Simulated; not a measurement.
Runs of the program on CuCl2. The structure is tetragonal, space group I4/mmm (No. 139). The conventional cell has a = 4.510 Å, b = 4.510 Å, c = 13.720 Å, α = 90.00°, β = 90.00°, γ = 90.00°. Cu (site symmetry 4/mmm) is surrounded by 4 Cl at 2.25 Å. Around Cl (site symmetry mmm) lie 2 Cu at 2.25 Å. Measurements of this composition are mostly on another form, of space group No. 12.

| share of exact exchange | gap on the mesh (eV) | pressure (GPa) |
| --- | --- | --- |
| 0.2 | none | -0.1 |
| 0.05 | none | (a) |
| 0.1 | none | 0.0 |
| 0.15 | none | -0.1 |

Alike in all rows: task single point; level HSE06 form with a typed share of exact exchange; potentials or basis built-in PAW; no spin polarisation; cell as given; k mesh 4 × 4 × 4; cutoff (eV) 420; smearing fermi-dirac 0.05 eV; the mesh is coarse, so values aren't converged.

**Question.** Estimate the missing entries.

**Answer.** (a) 0.1.

Caveats: all runs use coarse meshes; an odd number of electrons without spin polarisation forces a metal; a magnetic or distorted state may lie lower; the run has no spin polarisation; the PAW data sets come from PBE, with cores solved anew for the run's functional, which leaves a small shift of forces and pressure; the thresholds are loose for stress.

A gap of «none» marks a metal or a gap under the smearing width.

Time and hardware: 4 timed runs behind this (inputs of 3 atoms) needed 92 to 99 s of wall time each, on 2 threads of Intel Xeon at 2.7 GHz. Launch command: `dft run input.yaml --threads 2 --pin off --max-ram 5632MiB --backend cpu --events-out ev --progress --plain --runs-dir out`. The hosts were shared, and the program was a development build.
